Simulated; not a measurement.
**SbAs under changes of volume**

One of the cells (26.599 Å³/atom); the others are scaled copies at fixed shape and fractional positions:

```xyz
2
Lattice="2.0327 1.1736 3.7166 -2.0327 1.1736 3.7166 0.0000 -2.3472 3.7166" Properties=species:S:1:pos:R:3 pbc="T T T"
Sb    0.0000    0.0000    8.5954
As    0.0000    0.0000    2.5544
```

The cell is a database's computed one.

| Quantity | Value |
| --- | --- |
| Program | unnamed code |
| Functional | PBEsol |
| Potentials or basis | JTH PAW |
| Cutoff | 1950 eV (not typed: the program's choice for these potentials) |
| k mesh | 8 × 8 × 8 |
| Occupations | fermi-dirac, width 0.05 eV |
| Spin | no spin polarisation |

```tsv
volume (Å³/atom)	energy over the lowest point (meV/atom)	pressure (GPa)	largest force (eV/Å)
25.003	6.44	2.5	0.518
25.535	0.79	0.9	0.371
26.067	0.00	-0.5	0.237
26.599	3.57	-1.7	0.112
27.131	?	?	?
27.663	22.07	-3.8	0.110
28.194	36.21	-4.7	0.210
```

Q: What does the run at 27.131 Å³/atom give?

A: Energy over the lowest point 11.06 meV/atom; pressure -2.8 GPa; largest force 0.003 eV/Å.

Worked out: A Birch-Murnaghan fit of order 3 (a polynomial in V^(-2/3)) to the other rows has its minimum at 25.89 Å³/atom with B0 = V·E''(V) = 66 GPa and B' = 4.2 at fixed shape and positions, which overstates the stiffness. It gives 11.06 meV/atom at 27.131 Å³/atom, against the run's 11.06, and -dE/dV = -2.8 GPa, against -2.8.

Energies are extrapolated to zero smearing.

Timing: 7 timed runs behind this (PBEsol single point; inputs of 2 atoms) took 18 to 30 s of wall time each (median 28 s), on 2 threads of Arm Neoverse V2. Launch command: `dft run input.yaml --threads 2 --pin off --max-ram 5632MiB --backend cpu --events-out ev --progress --plain --runs-dir out`. The hosts were shared with other jobs. The program was a development build.
